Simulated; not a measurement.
The system is NdH2.

```
CELL_PARAMETERS angstrom
0.00000 2.73500 2.73500
2.73500 0.00000 2.73500
2.73500 2.73500 0.00000
ATOMIC_POSITIONS crystal
Nd 0.00000 0.00000 0.00000
H 0.75000 0.75000 0.75000
H 0.25000 0.25000 0.25000
```

Alike in all runs: program unnamed; functional PBE; potentials or basis built-in PAW; cutoff 420 eV (not typed: the program's choice for these potentials); k mesh 8 × 8 × 8; occupations fermi-dirac, width 0.05 eV.

The same cell was started in several ways:

```tsv
start	free energy over the lowest (meV/atom)	net moment (μB)	site or absolute moments (μB)	gap
collinear spin, random start of up to 1.78 μB	0.0	3.78	Nd +3.17; H +0.01	none (metal or under the smearing width)
no spin polarisation	655.8	-	-	none (metal or under the smearing width)
collinear spin, ferromagnetic start of up to 3 μB	0.0	3.78	Nd +3.17; H +0.01	none (metal or under the smearing width)
```

Allowing spin polarisation gains 656 meV/atom. A still lower state may exist.

Caveats: without U or exact exchange the f levels are misplaced, which can close gaps and shift moments and volumes; the magnetic or orbital state may not be the lowest (some runs); spin-orbit coupling is left out, which moves the levels of the heavy elements (some runs).

Time and hardware: 3 timed runs behind this (PBE single point; inputs of 3 atoms) took 1.1 to 4.4 s of wall time each, on 2 threads of Arm Neoverse V2. Launch command: `dft run input.yaml --threads 2 --pin off --max-ram 5632MiB --backend cpu --events-out ev --progress --plain --runs-dir out`. The hosts were shared, and the program was a development build.
